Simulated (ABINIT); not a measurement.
Crystal: YSb.

```
Sb Y
1.0
     0.00000    3.09500    3.09500
     3.09500    0.00000    3.09500
     3.09500    3.09500    0.00000
Sb Y
1 1
Cartesian
  0.0000 0.0000 0.0000
  3.0950 3.0950 3.0950
```

Base run:

| Quantity | Value |
| --- | --- |
| Program | ABINIT 10.8.3 (patched build) |
| Functional | SOGGA |
| Potentials or basis | JTH PAW PBE v2.0 |
| Cutoff | 435 eV |
| k mesh | 8 × 8 × 8 |
| Occupations | fermi-dirac, width 0.05 eV |
| Spin | spin-orbit coupling, no magnetisation |

Its results: band gap on the k mesh none (metal or under the smearing width); pressure -3.0 GPa.

Question: The run is repeated on the same cell with these changes: functional from SOGGA to AM05. What comes out?

Answer: Band gap on the k mesh none (metal or under the smearing width); pressure -2.2 GPa.

Caveats: the PAW data sets were made with another functional, which shifts forces and pressure a little.

Wall times with 2 atoms in the input: AM05 band structure with spin-orbit coupling, 4.9 min; SOGGA band structure with spin-orbit coupling, 5.7 min. They ran on one thread of Arm Neoverse V1. This isn't a like-for-like benchmark. The hosts were shared with other jobs.
